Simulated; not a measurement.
A run of the program is set up as follows.

Contents of input.yaml:

```yaml
crystal:
  lattice:
    - [4.9149661767, 0.0245748309, 0.0]
    - [-2.4362006606, 4.2441981524, 0.0]
    - [0.0, 0.0, 5.43130114]
  atoms:
    - { symbol: Si, position: [0.46891141, 0.0, 0.3333333333] }
    - { symbol: Si, position: [0.0, 0.46891141, 0.6666666667] }
    - { symbol: Si, position: [0.53108859, 0.53108859, 0.0] }
    - { symbol: O, position: [0.85582882, 0.58660571, 0.8817756867] }
    - { symbol: O, position: [0.73077689, 0.14417118, 0.5484423533] }
    - { symbol: O, position: [0.41339429, 0.26922311, 0.21510902] }
    - { symbol: O, position: [0.14417118, 0.73077689, 0.4515576467] }
    - { symbol: O, position: [0.58660571, 0.85582882, 0.1182243133] }
    - { symbol: O, position: [0.26922311, 0.41339429, 0.78489098] }
hamiltonian:
  xc: pbe
  pseudopotentials: { kind: paw }
kpoints:
  mp_grid: { grid: [5, 5, 4] }
scf:
  occupations: { method: fermi_dirac, width: 0.05 }
output:
  forces: true
  stress: true
  eigenvalues: true
  write_density: true
  write_potential: true
  elf: true
  volumetric_format: npy
relax:
  f_tol: 0.01
  max_steps: 40
```

Potentials or basis: built-in PAW.

Launch:

```console
$ dft run input.yaml --threads 4 --pin off --max-ram 11264MiB --backend cpu --events-out ev --progress --plain --runs-dir out
```

Question: Estimate the energy gained by relaxing.

Answer: 3.4 meV/atom.

Question: Predict the band gap on the k mesh.

Answer: 5.84 eV, indirect (least direct gap 6.09 eV).

Final structure:
```
Si O
1.0
     4.91497    0.02457    0.00000
    -2.43620    4.24420    0.00000
     0.00000    0.00000    5.43130
Si O
3 6
Direct
  0.46697 0.00079 0.33398
  0.00039 0.46583 0.66634
  0.53230 0.53269 0.99968
  0.86083 0.58697 0.88625
  0.72984 0.13749 0.55070
  0.41021 0.27596 0.22170
  0.13972 0.72925 0.44923
  0.58703 0.86356 0.11158
  0.27271 0.40746 0.78054
```

Caveat: odd divisions of the mesh miss points on the zone boundary, where band edges often lie, so the gap on the mesh can be too wide. A k mesh can miss the band edges.

Run time: the PBE relaxation behind this (9 atoms in its input) took 20 s (wall time) on 4 threads of Arm Neoverse V2, with a peak memory of 0.47 GiB. The host was shared, so the time is rough. The program was a development build.
